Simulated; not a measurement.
The calculation used DFT PBE, scalar-relativistic, plane waves, PAW. Cutoff 420 eV, Γ-centred meshes of about 0.25 Å⁻¹ or finer for metals and 0.3 Å⁻¹ for insulators (2π included), Gaussian smearing. No spin polarisation.

A is a structure of CaF₂ on record, a cell as deposited in COD. B is the lowest cell that a search over 30 trial structures found without seeing A, relaxed at this level.

A.

```cif
data_structure
_symmetry_space_group_name_H-M 'Fm-3m'
_symmetry_Int_Tables_number 225
_cell_length_a 5.4625
_cell_length_b 5.4625
_cell_length_c 5.4625
_cell_angle_alpha 90.000
_cell_angle_beta 90.000
_cell_angle_gamma 90.000
_cell_volume 163.00
loop_
_atom_site_label
_atom_site_type_symbol
_atom_site_symmetry_multiplicity
_atom_site_Wyckoff_symbol
_atom_site_fract_x
_atom_site_fract_y
_atom_site_fract_z
_atom_site_occupancy
Ca1 Ca 4 a 0.00000 0.00000 0.00000 1
F1 F 8 c 0.25000 0.75000 0.75000 1
```

B.

```cif
data_structure
_symmetry_space_group_name_H-M 'Fm-3m'
_symmetry_Int_Tables_number 225
_cell_length_a 5.5107
_cell_length_b 5.5107
_cell_length_c 5.5107
_cell_angle_alpha 90.000
_cell_angle_beta 90.000
_cell_angle_gamma 90.000
_cell_volume 167.35
loop_
_atom_site_label
_atom_site_type_symbol
_atom_site_symmetry_multiplicity
_atom_site_Wyckoff_symbol
_atom_site_fract_x
_atom_site_fract_y
_atom_site_fract_z
_atom_site_occupancy
Ca1 Ca 4 b 0.50000 0.00000 0.00000 1
F1 F 8 c 0.25000 0.75000 0.75000 1
```

Task: Did the search find A's structure, and how do the energies compare once A is relaxed?

Result: A relaxes into the same structure; its volume changes by 2.7 % to 13.94 Å³/atom. The two are level, and the search found it.

Some types were kept out of the candidates beforehand, so the set may lack a known form.

Run times: 3 of the runs behind this (PBE cell relaxation; inputs of 3 atoms) needed 6 to 9.9 s of wall time each, on one thread of Intel Xeon at 2.7 GHz. Launch command: `dft run input.yaml --threads 1 --pin off --max-ram 2560MiB --backend cpu --events-out ev --progress --plain --runs-dir out`. The hosts were shared, so the times are rough. The program was a development build.
